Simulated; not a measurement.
# Sr3ScB3O9: what a change does to the field gradients

Base: a COD entry, its atoms then relaxed with PBE in this cell.

```
CELL_PARAMETERS angstrom
6.06750 3.50307 3.06133
-6.06750 3.50307 3.06133
0.00000 -7.00615 3.06133
ATOMIC_POSITIONS crystal
Sr 0.34887 0.73872 0.83804
Sr 0.83804 0.34887 0.73872
Sr 0.73872 0.83804 0.34887
Sr 0.65113 0.26128 0.16196
Sr 0.16196 0.65113 0.26128
Sr 0.26128 0.16196 0.65113
Sc 0.50000 0.50000 0.50000
Sc 0.00000 0.00000 0.00000
B 0.96027 0.71010 0.62968
B 0.62968 0.96027 0.71010
B 0.71010 0.62968 0.96027
B 0.03973 0.28990 0.37032
B 0.37032 0.03973 0.28990
B 0.28990 0.37032 0.03973
O 0.01656 0.73967 0.82681
O 0.82681 0.01656 0.73967
O 0.73967 0.82681 0.01656
O 0.98344 0.26033 0.17319
O 0.17319 0.98344 0.26033
O 0.26033 0.17319 0.98344
O 0.19074 0.44553 0.92055
O 0.92055 0.19074 0.44553
O 0.44553 0.92055 0.19074
O 0.80926 0.55447 0.07945
O 0.07945 0.80926 0.55447
O 0.55447 0.07945 0.80926
O 0.43344 0.49312 0.21551
O 0.21551 0.43344 0.49312
O 0.49312 0.21551 0.43344
O 0.56656 0.50688 0.78449
O 0.78449 0.56656 0.50688
O 0.50688 0.78449 0.56656
```

Atom numbers follow the list; atoms alike are taken as one site, whose name carries the number of the first.

Computed with an electronic-structure code: DFT, PBE, plane waves and PAW, scalar-relativistic, 420 eV cutoff, Γ-centred 3×3×3 k-points, Fermi–Dirac smearing 0.02 eV.

Gradients in 10²¹ V/m²:

| site | atoms | V_zz base | η base | V_zz variant | η variant |
| --- | --- | --- | --- | --- | --- |
| Sr | 1, 2, 3, 4, 5, … | -4.41 | 0.51 | -4.46 | 0.61 |
| Sc7 | 7 | 1.33 | 0.00 | -0.59 | 0.00 |
| Sc8 | 8 | -1.09 | 0.00 | -1.81 | 0.00 |
| B | 9, 10, 11, 12, 13, … | 2.56 | 0.17 | 2.55 | 0.17 |
| O15 | 15, 16, 17, 18, 19, … | -5.83 | 0.76 | -5.80 | 0.84 |
| O21 | 21, 22, 23, 24, 25, … | -6.20 | 0.45 | -5.97 | 0.51 |
| O27 | 27, 28, 29, 30, 31, … | -5.58 | 0.80 | -5.72 | 0.89 |

Q: Which change was made?
A. atom 14 (B) moved by 0.05 Å along (0.050, 0.000, 0.000) Å
B. volume scaled by 1.06, ions relaxed
C. volume scaled by 0.97, ions relaxed
D. z stretched by 4 %, ions relaxed

A: D. The largest change of V_zz is on Sc7, from 1.33 to -0.59. In per cent, |V_zz| changes by +1 on Sr, +66 on Sc, 0 on B, -4 to +3 on O (all sites that start above 0.5, bar those whose gradient vanishes or changes sign or whose main axis turns by over 40°). V_zz changes sign on Sc7 (same axis).

Without spin–orbit coupling (the program notes it for Sr) the gradients can shift by some per cent, and by up to a factor of two, as the program warns.

Timing: 5 timed runs behind this (inputs of 32 atoms) needed 39 to 48 s of wall time each (median 41 s), on 4 threads of Arm Neoverse V1. Launch command: `dft run input.yaml --threads 4 --pin off --max-ram 8192MiB --backend cpu --events-out ev --progress --plain --runs-dir out`. The hosts were shared, and the program was a development build.
